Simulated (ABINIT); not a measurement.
**BaO in ABINIT: convergence with k mesh**

Input of the first run (k mesh 1 × 1 × 1); the others differ in this setting and in those tied to it:

Contents of run.abi:

```
pp_dirpath "./"
pseudos "Ba.upf, O.upf"

acell 3*1.0 Angstrom
rprim
     0.0000000000     2.7500000000     2.7500000000
     2.7500000000     0.0000000000     2.7500000000
     2.7500000000     2.7500000000     0.0000000000
ntypat 2
znucl 56 8
natom 2
typat 1 2
xcart
     0.0852838124    -0.0325784060    -0.0096035882
     5.2456898045     5.2305672712     5.2463757751
chkprim 0
chksymtnons 0
tolsym 1.0e-6

ecut 42.0

kptopt 1
ngkpt 1 1 1
nshiftk 1
shiftk 0.0 0.0 0.0

ixc 11

nband 12
occopt 3
tsmear 0.00367493

nstep 100
tolvrs 1.0e-10

iomode 3
prtwf 0
prtden 0
prteig 0
prtebands 0
enunit 2
```

Potentials or basis: PseudoDojo NC SR PBE v0.5 standard.

Launch:

```console
$ abinit run.abi > log 2>&1
```

The cell isn't the ideal one: atoms moved at random, drawn with an rms of 0.05 Å.

Hardware: 1 thread of Arm Neoverse V2 (shared host).

Task: The values tried are 1 × 1 × 1, 2 × 2 × 2, 3 × 3 × 3, 4 × 4 × 4, 5 × 5 × 5, 6 × 6 × 6, 8 × 8 × 8, loosest first. From which on does the energy stay within 1 meV/atom of the tightest run that finished?

Result: From 5 × 5 × 5 on.

```tsv
k mesh	energy less the tightest run, at zero smearing (meV/atom)	pressure (GPa)	largest force (eV/Å)	gap on the mesh (eV)	SCF cycles	CPU time (s)	peak memory (GiB)
1 × 1 × 1	3163.59	32.82	1.193	3.216	16	3.2	0.07
2 × 2 × 2	31.32	2.50	0.187	1.897	16	12	0.08
3 × 3 × 3	7.24	2.84	0.003	2.666	17	35	0.08
4 × 4 × 4	1.26	2.85	0.021	1.989	16	77	0.1
5 × 5 × 5	0.16	2.83	0.025	2.256	15	140	0.12
6 × 6 × 6	0.03	2.83	0.026	1.993	15	230	0.15
8 × 8 × 8	0.00	2.83	0.026	1.993	15	560	0.25
```

Against the tightest run, the pressure stays within 0.1 GPa from 3 × 3 × 3 on; the largest force stays within 0.005 eV/Å from 4 × 4 × 4 on; the gap on the mesh stays within 0.01 eV from 6 × 6 × 6 on. Meshes of other sizes hit other points, so gaps and Fermi surfaces needn't settle smoothly. The tightest run that finished is the yardstick and may itself not be fully converged.

Caveat, for the tightest run too: spin-orbit coupling is left out, which moves the levels of the heavy elements.
